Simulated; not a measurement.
# TaAl3: energy and pressure over a range of volumes, part 2 of 2

How stiff is TaAl3, and at what volume does the pressure vanish? The cell is scaled evenly, atoms carried along, and solved with LAPW, PAW and all-electron datasets made for the crystal.

DFT LDA; a database cell (COD). «Crystal datasets» are all-electron PAW datasets made for this crystal.

### 9 Volume × 1.02, PAW

Input file input.yaml:

```yaml
crystal:
  lattice:
    - [-1.933319576, 1.933319576, 4.2983796321]
    - [1.933319576, -1.933319576, 4.2983796321]
    - [1.933319576, 1.933319576, -4.2983796321]
  atoms:
    - { symbol: Ta, position: [0.5, 0.5, 0.0] }
    - { symbol: Al, position: [0.0, 0.0, 0.0] }
    - { symbol: Al, position: [0.75, 0.25, 0.5] }
    - { symbol: Al, position: [0.25, 0.75, 0.5] }
kpoints:
  mp_grid: { grid: [15, 15, 15] }
scf:
  occupations: { method: fermi_dirac, width: 0.05 }
hamiltonian:
  xc: lda
  pseudopotentials: { kind: paw }
output:
  forces: true
  stress: true
  eigenvalues: true
  efg: { contact_densities: true }
```

Launch:

```bash
dft run input.yaml --threads 1 --pin off --max-ram 4096MiB --backend cpu --events-out ev --progress --plain --runs-dir out
```

Output, cut to the lines that bear on the results:

```text
Ta: output.efg is read without spin–orbit coupling, which moves field gradients at and beside such atoms by some per cent and up to a factor of two; PAW files take it under magnetization.noncollinear and magnetization.spin_orbit
[...]
Pseudopotentials: kind: paw
Pseudopotential: Ta, paw, valence charge 13, recommended cutoff 420 eV (normal)
Pseudopotential: Al, paw, valence charge 3, recommended cutoff 420 eV (normal)
Functional definition: SPW92
[...]
Crystal: 4 atoms, lattice volume = 64.265 Å³
Basis set: ecut = 420 eV, 1299 PW (Γ)
Bands: 15, of which v1, the nominal top of the filled ones, is band 11 counted from 1 (10 counted from 0)
Symmetry: 16 space group operations
Space group: I4/mmm (ITA 139), of the structure as read, at distance tolerance 4.0e-5 Å
k-points: 288 of 3375
[...]
        0.000000       0.000000      -6.942548
  P = ⅓ Tr σ = -7.1346 GPa (-71.346 kbar)
--- PAW observables at the nuclei: V_zz in 10²¹ V/m², potentials from the cell's mean, atoms counted from 1 ---
  atom   1  Ta V_zz =   -23.094653   η = 0.0000   by run symmetry: allowed
            electrostatic potential = -14490.847897 V   contact ρ = 8123633.402346 e/Å³
  atom   2  Al V_zz =    +4.270750   η = 0.0000   by run symmetry: allowed
            electrostatic potential = -1235.111811 V   contact ρ = 9987.136145 e/Å³
  atom   3  Al V_zz =    -0.895474   η = 0.0000   by run symmetry: allowed
            electrostatic potential = -1235.081386 V   contact ρ = 9984.078724 e/Å³
  atom   4  Al V_zz =    -0.895474   η = 0.0000   by run symmetry: allowed
            electrostatic potential = -1235.081386 V   contact ρ = 9984.078724 e/Å³
--- Band table (eV; the first three rows and the last of 288) ---
  k-point 0: bands = ["-56.3935", "-22.9953", "-22.9953", "-22.8144", "0.5107", "7.2890", "8.3642", "8.4911", "9.0973", "9.0973", "11.4198", "12.5668", "12.5668", "12.8125", "13.3067"]
[...]
```

Wall time 17 s (1 thread of Arm Neoverse V1, shared host); peak memory 0.54 GiB.

Result: pressure -7.13 GPa; no gap; Vzz Ta1 -23.09 (η = 0.00), Al2 4.27 (η = 0.00), Al3 -0.90 (η = 0.00) (10²¹ V/m²).

### 10 Volume × 1.02, crystal datasets

input.yaml, as its differences from that of step 9:

```diff
@@ -16,3 +16,3 @@
   xc: lda
-  pseudopotentials: { kind: paw }
+  pseudopotentials: { kind: all_electron, datasets: crystal }
 output:
```

Launch:

```bash
dft run input.yaml --threads 1 --pin off --max-ram 4096MiB --backend cpu --events-out ev --progress --plain --runs-dir out
```

Output, cut to the lines that bear on the results:

```text
[...]
Ta: output.efg is read without spin–orbit coupling, which moves field gradients at and beside such atoms by some per cent and up to a factor of two; PAW files take it under magnetization.noncollinear and magnetization.spin_orbit
[...]
Pseudopotentials: kind: all_electron
Pseudopotential: Ta, paw, valence charge 27, recommended cutoff 260 eV (normal), Koelling and Harmon's equation, gaussian nucleus
Pseudopotential: Al, paw, valence charge 11, recommended cutoff 260 eV (normal), Koelling and Harmon's equation, gaussian nucleus
Functional definition: SPW92
[...]
Crystal: 4 atoms, lattice volume = 64.265 Å³
Basis set: ecut = 260 eV, 607 PW (Γ)
Bands: 28, of which v1, the nominal top of the filled ones, is band 23 counted from 1 (22 counted from 0)
Symmetry: 16 space group operations
Space group: I4/mmm (ITA 139), of the structure as read, at distance tolerance 4.0e-5 Å
[...]
        0.000000      -7.327439       0.000000
        0.000000       0.000000      -7.016629
  P = ⅓ Tr σ = -7.2238 GPa (-72.238 kbar)
  It holds what live shells' own plane waves past their cutoff add
--- PAW observables at the nuclei: V_zz in 10²¹ V/m², potentials from the cell's mean, atoms counted from 1 ---
  atom   1  Ta V_zz =   -22.782627   η = -0.0000   by run symmetry: allowed
            electrostatic potential = -14484.922614 V   contact ρ = 8119503.004102 e/Å³
  atom   2  Al V_zz =    +4.271521   η = 0.0000   by run symmetry: allowed
            electrostatic potential = -1231.880159 V   contact ρ = 9993.159815 e/Å³
  atom   3  Al V_zz =    -0.901424   η = 0.0000   by run symmetry: allowed
            electrostatic potential = -1231.909779 V   contact ρ = 9990.095887 e/Å³
  atom   4  Al V_zz =    -0.901424   η = 0.0000   by run symmetry: allowed
            electrostatic potential = -1231.909779 V   contact ρ = 9990.095887 e/Å³
--- Band table (eV; the first three rows and the last of 288) ---
[... band rows left out ...]
[...]
```

Wall time 3.3 min (1 thread of Arm Neoverse V1, shared host); peak memory 2.9 GiB.

In short: pressure -7.22 GPa; no gap; Vzz Ta1 -22.78 (η = 0.00), Al2 4.27 (η = 0.00), Al3 -0.90 (η = 0.00) (10²¹ V/m²).

### 11 Volume × 1.06, LAPW

Input file input.yaml:

```yaml
crystal:
  lattice:
    - [-1.9582683867, 1.9582683867, 4.353848713]
    - [1.9582683867, -1.9582683867, 4.353848713]
    - [1.9582683867, 1.9582683867, -4.353848713]
  atoms:
    - { symbol: Ta, position: [0.5, 0.5, 0.0] }
    - { symbol: Al, position: [0.0, 0.0, 0.0] }
    - { symbol: Al, position: [0.75, 0.25, 0.5] }
    - { symbol: Al, position: [0.25, 0.75, 0.5] }
kpoints:
  mp_grid: { grid: [15, 15, 15] }
  band_path:
    path:
      - [0.0, 0.0, 0.0]
      - [0.0, 0.0, 0.5]
      - [0.25, 0.25, 0.25]
      - [0.0, 0.5, 0.0]
      - [0.0, 0.0, 0.0]
      - [0.5, 0.5, -0.5]
      - [0.3005752183, 0.6994247817, -0.3005752183]
      - [-0.3005752183, 0.3005752183, 0.3005752183]
      - [0.0, 0.0, 0.0]
    npoints: 5
scf:
  occupations: { method: fermi_dirac, width: 0.05 }
hamiltonian:
  xc: lda
  pseudopotentials: { kind: all_electron, lapw: { basis_error: 0.001 } }
output:
  forces: true
  stress: true
  eigenvalues: true
```

Launch:

```bash
dft run input.yaml --threads 1 --pin off --max-ram 4096MiB --backend cpu --events-out ev --progress --plain --runs-dir out
```

Output, cut to the lines that bear on the results:

```text
LAPW: plane waves up to 7.491 Å⁻¹, error target 1.0e-3 eV per atom; small_component_spin mean_spin; Al in spheres of 1.221 Å, 11 of its electrons in bands, Dirac shells []; Ta in spheres of 1.549 Å, 37 of its electrons in bands, Dirac shells []
[...]
Pseudopotentials: kind: all_electron
Pseudopotential: Ta, LAPW, valence charge 37, Koelling and Harmon's equation, gaussian nucleus
Pseudopotential: Al, LAPW, valence charge 11, Koelling and Harmon's equation, gaussian nucleus
Functional definition: SPW92
[...]
Crystal: 4 atoms, lattice volume = 66.785 Å³
Basis set: ecut = 213.78091149267897 eV, 471 PW (Γ), FFT grids on a1+a3, a2+a3, a3, exchange–correlation at level 2
Bands: 42, of which v1, the nominal top of the filled ones, is band 35 counted from 1 (34 counted from 0)
Symmetry: 16 space group operations
[...]
SCF iter  10: F=-444069.652078 eV  HF=-444069.652078 eV  |F-HF|=2.62e-9  |Δ(HF+E_count)|=   2.22e-8  Δρ=2.63e-6  dr2=7.16e-9  ethr=1.93e-10  ⟨swp⟩=2.0  Hψ=34346  notcnv=0
[...]
NSCF: frozen V_eff on 41 k-points
SCF converged after 10 iterations
Free energy (F): -444069.652078 eV
[...]
E sigma→0 (E₀):  -444069.648788 eV
Entropy (-TS):   -0.006580 eV (-1.645 meV/atom)
Fermi energy:    13.839114 eV
[...]
--- Forces (eV/Å), atoms counted from 1 ---
  atom   1  Ta    -0.00000000     0.00000000     0.00000000
  atom   2  Al    -0.00000000     0.00000000    -0.00000000
  atom   3  Al     0.00000000     0.00000000     0.00000000
  atom   4  Al    -0.00000000     0.00000000     0.00000000
[...]
--- Stress (GPa, compression-positive) ---
      -11.374247       0.000000       0.000000
        0.000000     -11.374247       0.000000
        0.000000       0.000000     -10.917587
  P = ⅓ Tr σ = -11.2220 GPa (-112.220 kbar)
--- Band table (eV; the first three rows and the last of 288) ---
[...]
```

Wall time 3.1 min (1 thread of Arm Neoverse V1, shared host); peak memory 1.4 GiB.

Read from it: pressure -11.22 GPa; no gap.

### 12 Volume × 1.06, PAW

Input file input.yaml:

```yaml
crystal:
  lattice:
    - [-1.9582683867, 1.9582683867, 4.353848713]
    - [1.9582683867, -1.9582683867, 4.353848713]
    - [1.9582683867, 1.9582683867, -4.353848713]
  atoms:
    - { symbol: Ta, position: [0.5, 0.5, 0.0] }
    - { symbol: Al, position: [0.0, 0.0, 0.0] }
    - { symbol: Al, position: [0.75, 0.25, 0.5] }
    - { symbol: Al, position: [0.25, 0.75, 0.5] }
kpoints:
  mp_grid: { grid: [15, 15, 15] }
scf:
  occupations: { method: fermi_dirac, width: 0.05 }
hamiltonian:
  xc: lda
  pseudopotentials: { kind: paw }
output:
  forces: true
  stress: true
  eigenvalues: true
  efg: { contact_densities: true }
```

Launch:

```bash
dft run input.yaml --threads 1 --pin off --max-ram 4096MiB --backend cpu --events-out ev --progress --plain --runs-dir out
```

Output, cut to the lines that bear on the results:

```text
Ta: output.efg is read without spin–orbit coupling, which moves field gradients at and beside such atoms by some per cent and up to a factor of two; PAW files take it under magnetization.noncollinear and magnetization.spin_orbit
[...]
Pseudopotentials: kind: paw
Pseudopotential: Ta, paw, valence charge 13, recommended cutoff 420 eV (normal)
Pseudopotential: Al, paw, valence charge 3, recommended cutoff 420 eV (normal)
Functional definition: SPW92
[...]
Crystal: 4 atoms, lattice volume = 66.785 Å³
Basis set: ecut = 420 eV, 1331 PW (Γ)
Bands: 15, of which v1, the nominal top of the filled ones, is band 11 counted from 1 (10 counted from 0)
Symmetry: 16 space group operations
Space group: I4/mmm (ITA 139), of the structure as read, at distance tolerance 4.1e-5 Å
k-points: 288 of 3375
[...]
        0.000000       0.000000     -10.881422
  P = ⅓ Tr σ = -11.1732 GPa (-111.732 kbar)
--- PAW observables at the nuclei: V_zz in 10²¹ V/m², potentials from the cell's mean, atoms counted from 1 ---
  atom   1  Ta V_zz =   -22.061682   η = 0.0000   by run symmetry: allowed
            electrostatic potential = -14490.044232 V   contact ρ = 8123630.878981 e/Å³
  atom   2  Al V_zz =    +4.178692   η = 0.0000   by run symmetry: allowed
            electrostatic potential = -1234.327157 V   contact ρ = 9987.189327 e/Å³
  atom   3  Al V_zz =    -0.830477   η = 0.0000   by run symmetry: allowed
            electrostatic potential = -1234.275991 V   contact ρ = 9984.186727 e/Å³
  atom   4  Al V_zz =    -0.830477   η = 0.0000   by run symmetry: allowed
            electrostatic potential = -1234.275991 V   contact ρ = 9984.186727 e/Å³
--- Band table (eV; the first three rows and the last of 288) ---
  k-point 0: bands = ["-57.0157", "-23.5935", "-23.5935", "-23.4128", "0.2360", "6.8646", "7.9313", "8.1162", "8.6723", "8.6723", "10.9154", "12.0001", "12.0001", "12.1048", "12.7978"]
[...]
```

Run time: 18 s. Hardware: 1 thread of Arm Neoverse V1, shared host; peak memory 0.55 GiB.

Read from it: pressure -11.17 GPa; no gap; Vzz Ta1 -22.06 (η = 0.00), Al2 4.18 (η = 0.00), Al3 -0.83 (η = 0.00) (10²¹ V/m²).

### 13 Volume × 1.06, crystal datasets

input.yaml, as its differences from that of step 12:

```diff
@@ -16,3 +16,3 @@
   xc: lda
-  pseudopotentials: { kind: paw }
+  pseudopotentials: { kind: all_electron, datasets: crystal }
 output:
```

Launch:

```bash
dft run input.yaml --threads 1 --pin off --max-ram 4096MiB --backend cpu --events-out ev --progress --plain --runs-dir out
```

Output, cut to the lines that bear on the results:

```text
[...]
Ta: output.efg is read without spin–orbit coupling, which moves field gradients at and beside such atoms by some per cent and up to a factor of two; PAW files take it under magnetization.noncollinear and magnetization.spin_orbit
[...]
Pseudopotentials: kind: all_electron
Pseudopotential: Ta, paw, valence charge 27, recommended cutoff 260 eV (normal), Koelling and Harmon's equation, gaussian nucleus
Pseudopotential: Al, paw, valence charge 11, recommended cutoff 260 eV (normal), Koelling and Harmon's equation, gaussian nucleus
Functional definition: SPW92
[...]
Crystal: 4 atoms, lattice volume = 66.785 Å³
Basis set: ecut = 260 eV, 615 PW (Γ)
Bands: 28, of which v1, the nominal top of the filled ones, is band 23 counted from 1 (22 counted from 0)
Symmetry: 16 space group operations
Space group: I4/mmm (ITA 139), of the structure as read, at distance tolerance 4.1e-5 Å
[...]
        0.000000     -11.378167      -0.000000
       -0.000000       0.000000     -10.923077
  P = ⅓ Tr σ = -11.2265 GPa (-112.265 kbar)
  It holds what live shells' own plane waves past their cutoff add
--- PAW observables at the nuclei: V_zz in 10²¹ V/m², potentials from the cell's mean, atoms counted from 1 ---
  atom   1  Ta V_zz =   -21.785478   η = 0.0000   by run symmetry: allowed
            electrostatic potential = -14484.168699 V   contact ρ = 8119500.467271 e/Å³
  atom   2  Al V_zz =    +4.177382   η = 0.0000   by run symmetry: allowed
            electrostatic potential = -1231.154701 V   contact ρ = 9993.213416 e/Å³
  atom   3  Al V_zz =    -0.836845   η = 0.0000   by run symmetry: allowed
            electrostatic potential = -1231.165304 V   contact ρ = 9990.203884 e/Å³
  atom   4  Al V_zz =    -0.836845   η = 0.0000   by run symmetry: allowed
            electrostatic potential = -1231.165304 V   contact ρ = 9990.203884 e/Å³
--- Band table (eV; the first three rows and the last of 288) ---
[... band rows left out ...]
[...]
```

Wall time 3 min (1 thread of Arm Neoverse V1, shared host); peak memory 3 GiB.

Result: pressure -11.23 GPa; no gap; Vzz Ta1 -21.79 (η = 0.00), Al2 4.18 (η = 0.00), Al3 -0.84 (η = 0.00) (10²¹ V/m²).

### 14 All volumes together

| method | volume (Å³/atom) | F above the lowest (meV/atom) | pressure (GPa) | Vzz Ta1 (10²¹ V/m²) | Vzz Al2 (10²¹ V/m²) | Vzz Al3 (10²¹ V/m²) |
| --- | --- | --- | --- | --- | --- | --- |
| LAPW | 15.121 | 0.0 | 0.62 | – | – | – |
| LAPW | 15.594 | 4.6 | -3.61 | – | – | – |
| LAPW | 16.066 | 20.7 | -7.22 | – | – | – |
| LAPW | 16.696 | 57.3 | -11.22 | – | – | – |
| PAW | 15.121 | 0.0 | 0.79 | -24.77 | 4.42 | -1.01 |
| PAW | 15.594 | 4.1 | -3.49 | -23.91 | 4.34 | -0.95 |
| PAW | 16.066 | 19.9 | -7.13 | -23.09 | 4.27 | -0.90 |
| PAW | 16.696 | 56.2 | -11.17 | -22.06 | 4.18 | -0.83 |
| crystal datasets | 15.121 | – | 0.62 | -24.40 | 4.42 | -1.01 |
| crystal datasets | 15.594 | – | -3.61 | -23.57 | 4.35 | -0.96 |
| crystal datasets | 16.066 | – | -7.22 | -22.78 | 4.27 | -0.90 |
| crystal datasets | 16.696 | – | -11.23 | -21.79 | 4.18 | -0.84 |

### 15 Results

This closing draws on all 2 parts.

| quantity | value |
| --- | --- |
| equilibrium volume (LAPW) | 15.186 Å³/atom |
| bulk modulus (LAPW) | 144 GPa |
| its pressure derivative (LAPW) | 4.1 |
| equilibrium volume (PAW) | 15.203 Å³/atom |
| bulk modulus (PAW) | 145 GPa |
| its pressure derivative (PAW) | 4.2 |
| equilibrium volume (crystal datasets) | 15.186 Å³/atom |
| bulk modulus (crystal datasets) | 144 GPa |
| its pressure derivative (crystal datasets) | 4.1 |

By LAPW, the pressure vanishes at 15.19 Å³/atom (-3.6 % from the starting cell) and the bulk modulus there is 144 GPa (Birch-Murnaghan, third order). Shape and positions are held, so a fully relaxed modulus can be lower. PAW's volume lies +0.11 % and its modulus +0.6 % from LAPW's. No thermal or zero-point expansion is included. Spin-orbit coupling is left out, though the cell holds Ta; in elements this heavy it can shift bands and gaps by tenths of an eV.
